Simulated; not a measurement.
**Defects and dopants in ZrSiO4**

Calculated with a plane-wave PAW code (scalar-relativistic, PAW set soft_2), not measured. The host crystal, relaxed (Kohn–Sham gap 4.70 eV):

```
Zr Si O
1.0
    -3.30809    3.30809    2.98847
     3.30809   -3.30809    2.98847
     3.30809    3.30809   -2.98847
Zr Si O
2 2 8
Direct
  0.00000 0.00000 0.00000
  0.75000 0.25000 0.50000
  0.50000 0.50000 0.00000
  0.25000 0.75000 0.50000
  0.13461 0.31898 0.81563
  0.06898 0.75335 0.68437
  0.06898 0.38461 0.31563
  0.50335 0.31898 0.18437
  0.68102 0.49665 0.81563
  0.61539 0.93102 0.68437
  0.24665 0.93102 0.31563
  0.68102 0.86539 0.18437
```

Atoms are relaxed in small periodic supercells at the host's cell. Formation energies are those of the neutral defect, with atoms from and to the elements' standard states and no corrections; they are left out where an element with a U changes, an open 4f shell is known to end too high at times, atoms moved far or the cell holds a carrier in a band. Levels (charge-transition levels between lowest states, in eV over the host's valence band top) are given only between neighbouring charges that were both run, relaxed alike and hold no carrier in the host's bands; gaps are mostly too small at this level of theory, and levels shift with them. Distances are those to the atoms of the nearest element, out to 1.25 times the shortest (mean and range); atoms of other elements can lie among them. They are left out where the atom moved off its site or the cell is too small to hold the shell. Moments under 0.05 μB aren't shown.

| defect | method | host atoms | formation energy (eV) | moment on the added atom (μB) | nearest element, host → defect (Å) | levels (eV) | notes |
| --- | --- | --- | --- | --- | --- | --- | --- |
| C on a Zr site | PBEsol | 36 | – | – | 8 O: 2.20 (2.13 to 2.26) → 2.24 (2.13 to 2.34) | – | a c |
| S on an O site | PBEsol | 36 | 5.71 | – | 1 Si: 1.63 → 1.98 | – | – |
| Sc on a Zr site | PBEsol | 36 | – | – | 8 O: 2.20 (2.13 to 2.26) → 2.22 (2.13 to 2.31) | – | c |
| Ti on a Zr site | PBEsol | 36 | 2.50 | – | 8 O: 2.20 (2.13 to 2.26) → 2.14 (2.10 to 2.19) | – | – |
| V on a Zr site | PBEsol | 36 | 5.67 | 0.88 | 8 O: 2.20 (2.13 to 2.26) → 2.13 (2.11 to 2.14) | (+1/0) 0.90 | – |
| Ga on a Zr site | PBEsol | 36 | – | – | 8 O: 2.20 (2.13 to 2.26) → 2.20 (2.10 to 2.30) | – | c |
| Ge on a Zr site | PBEsol | 36 | 8.57 | – | 8 O: 2.20 (2.13 to 2.26) → 2.15 (2.10 to 2.20) | – | – |
| As on a Zr site | PBEsol | 36 | 9.84 | 0.08 | 8 O: 2.20 (2.13 to 2.26) → 2.20 (2.13 to 2.26) | – | b |
| Se on an O site | PBEsol | 36 | 7.52 | – | 1 Si: 1.63 → 2.08 | – | – |

Notes: a, a small atom held on a large site by symmetry is probably on a saddle, so no energy is given; b, the neutral cell has a partly filled level in the gap; c, the neutral cell holds a carrier in a band of the host.

Among the PBEsol rows the formation energy rises in the order Ti on a Zr site (2.50), V on a Zr site (5.67), S on an O site (5.71), Se on an O site (7.52), Ge on a Zr site (8.57), As on a Zr site (9.84).

Caveats: atoms kept the symmetry of the start, so a distorted state could lie lower; small cells.

Cost: 31 of the runs behind this needed 2.4 s to 1.8 min of wall time each (median 19 s), on 8 threads of various Arm Neoverse processors. For example: PBEsol single point (5 runs, 36 atoms), 2.4 to 5.6 s each; PBEsol cell relaxation (5 runs, 12 atoms), 12 to 26 s each; PBEsol relaxation (13 runs, 36 atoms), 9.6 to 60 s each; PBEsol phonon run (3 runs), 54 s to 1.8 min each. Launch command: `dft run input.yaml --threads 8 --pin off --max-ram 16384MiB --backend cpu --events-out ev --progress --plain --runs-dir out`. Each time covers all that its run computed. The machines were shared, so the times are rough. The program was a development build.
